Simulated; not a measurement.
**How much do the gradients of PbIBr depend on the method?**

Cell: a Materials Project structure (computed, not necessarily an observed phase).

Space group Pnma (No. 62); a = 8.9572, b = 4.5184, c = 10.8795 Å.

```csv
site,Wyckoff,site symmetry,x,y,z
Pb,4c,.m.,0.1491,0.7500,0.8459
I,4c,.m.,0.9986,0.2500,0.6762
Br,4c,.m.,0.3431,0.7500,0.5495
```

One atom of each set is listed.

First run. All values are calculated (DFT, PBE, plane waves and PAW, scalar-relativistic, 420 eV cutoff, Γ-centred 3×6×3 k-points, Fermi–Dirac smearing 0.02 eV), not measured.

| site | V_zz (10²¹ V/m²) | η |
| --- | --- | --- |
| Pb | 6.97 | 0.11 |
| I | -28.5 | 0.00 |
| Br | 9.94 | 0.03 |

Second run. The same atoms and settings, except that the functional is r2SCAN and the cutoff is 500 eV.

Question: What does the second run give?

Answer: 

```csv
site,V_zz,η,change of V_zz
Pb,7.09,0.03,+0.12
I,-27.3,0.00,+1.14
Br,9.55,0.00,-0.39
```

The largest change of V_zz is on I, from -28.5 to -27.3. In per cent, |V_zz| changes by +2 on Pb, -4 on I, -4 on Br (all sites that start above 0.5).

Spin–orbit coupling is left out, which by the program's warning shifts gradients at and beside Pb by some per cent, and by up to a factor of two.
For the second run: With these PAW files V_zz is typically within 2 to 3 % of all-electron values, but misses above 10 % occur on I.

Run times: of two timed runs behind this (inputs of 12 atoms), the shorter needed 47 s of wall time and the longer 1.8 min, on one thread of Arm Neoverse V2. Launch command: `dft run input.yaml --threads 1 --pin off --max-ram 2560MiB --backend cpu --events-out ev --progress --plain --runs-dir out`. The hosts were shared, so the times are rough. The program was a development build.
